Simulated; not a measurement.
**MnPt$_{3}$ (Pm-3m)**

Theory: DFT PBEsol, scalar-relativistic, plane waves, PAW.

Plane waves to 420 eV, a k mesh through Γ of 12×12×12 on the computed 4-atom cell and Gaussian smearing (0.10 eV); collinear spin from starting moments 4.07 0.17 0.17 0.17 μB.

The structure is relaxed at this level of theory with its symmetry kept. Whether it is the stable form of this composition wasn't checked.

```yaml
crystal:
  lattice:
    - [3.87305, 0.00000, 0.00000]
    - [0.00000, 3.87305, 0.00000]
    - [0.00000, 0.00000, 3.87305]
  atoms:
    - { symbol: Mn, position: [0.00000, 0.00000, 0.00000] }
    - { symbol: Pt, position: [0.00000, 0.50000, 0.50000] }
    - { symbol: Pt, position: [0.50000, 0.00000, 0.50000] }
    - { symbol: Pt, position: [0.50000, 0.50000, 0.00000] }
```

| Quantity | Value |
| --- | --- |
| Space group | Pm-3m (No. 221) |
| Volume per atom | 98.0 bohr³ |
| Formation energy from the elements' standard states (uncorrected) | -0.294 eV/atom |
| Kohn–Sham band gap | none (metal) |
| Density of states at the Fermi level | 3.14 states/eV per cell |
| Löwdin character within 0.5 eV of the Fermi level | Pt 5d 73 %, Mn 3d 19 % |
| Bulk modulus | 252 GPa |
| Its pressure derivative | 5.1 |
| Bader charges (e) | Mn (1 in the cell) 0.99, Pt (3 in the cell) -0.33 |
| Total moment | 4.18 μB per cell |
| Site moments (μB; atoms counted from 1 over the whole cell) | Mn (atom 1) 3.70, Pt (atom 2) 0.15, Pt (atom 3) 0.15, Pt (atom 4) 0.15 |

Spin-orbit coupling is left out, which matters for the bands of heavy elements.

Only this magnetic start was tried.

Timing: 11 of the runs behind this needed 1.6 to 76 s of wall time each (median 27 s), on 1 to 8 threads of Arm Neoverse V2 or virtual AMD Turin (Zen 5), where recorded. For example: PBEsol single point (7 runs), 20 to 29 s each on one thread; PBEsol cell relaxation, 41 s on 4 threads. Each time covers all that its run computed. Some hosts were shared, and the program was a development build.
